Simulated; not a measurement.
The calculation used DFT PBE, scalar-relativistic, plane waves, PAW. Settings: cutoff 420 eV, Γ-centred meshes spaced at most about 0.3 Å⁻¹, and about 0.25 Å⁻¹ or finer for metals (2π included), Gaussian smearing. No spin polarisation.

Temperature and zero-point effects are left out.

Two relaxed structures of Li2SiS3:

A.

```xyz
6
Lattice="5.6075 0.0000 0.0000 -2.8037 4.8562 0.0000 0.0000 0.0000 3.8333" Properties=species:S:1:pos:R:3 pbc="T T T"
Li    0.0000    3.2375    0.0000
Li    2.8037    1.6187    0.0000
Si    0.0000    0.0000    1.9167
S     2.8037    0.0000    1.9167
S    -1.4019    2.4281    1.9167
S     1.4019    2.4281    1.9167
```

B.

```xyz
6
Lattice="5.5896 0.0000 0.0000 -2.7948 4.8407 0.0000 0.0000 0.0000 3.6836" Properties=species:S:1:pos:R:3 pbc="T T T"
Li    0.0000    3.2272    0.0000
Li    2.7948    1.6136    0.0000
Si    0.0000    0.0000    0.0000
S     2.7948    0.0000    1.8418
S     1.3974    2.4204    1.8418
S    -1.3974    2.4204    1.8418
```

Question: Which is lower in energy, and by how much?

Answer: A is lower, by 198 meV/atom. A has space group P6/mmm (No. 191), 17.4 Å³/atom and no gap on its mesh; B has space group P6/mmm (No. 191), 16.6 Å³/atom and no gap. The shortest distance is 2.51 Å (Li–S) in A and 2.45 Å (Li–S) in B. The lower one is the more open, so pressure narrows the difference. In A, around Li lie 6 S at 2.51 Å; around Si lie 6 S at 2.80 Å; S has 4 Li at 2.51 Å, 4 S at 2.80 Å and 2 Si at 2.80 Å. In B, Li is surrounded by 6 S at 2.45 Å, 3 Li at 3.23 Å and 3 Si at 3.23 Å; Si has 6 Li at 3.23 Å, 12 S at 3.35 Å and 2 Si at 3.68 Å; S is surrounded by 4 Li at 2.45 Å, 4 S at 2.79 Å and 4 Si at 3.35 Å. Both come from invented guesses. The lowest form computed isn't among them: it has space group Cmc2_1 (No. 36), 19.9 Å³/atom, is reached from a Materials Project cell and lies 0.90 eV/atom below the best shown.

The zero gap of P6/mmm at 17.4 Å³/atom, P6/mmm at 16.6 Å³/atom may come from the functional, which often closes small gaps. Cells relaxed within their symmetry can be saddle points. Some structure types and database cells were kept out of the candidates from the start, so a known form may be missing.
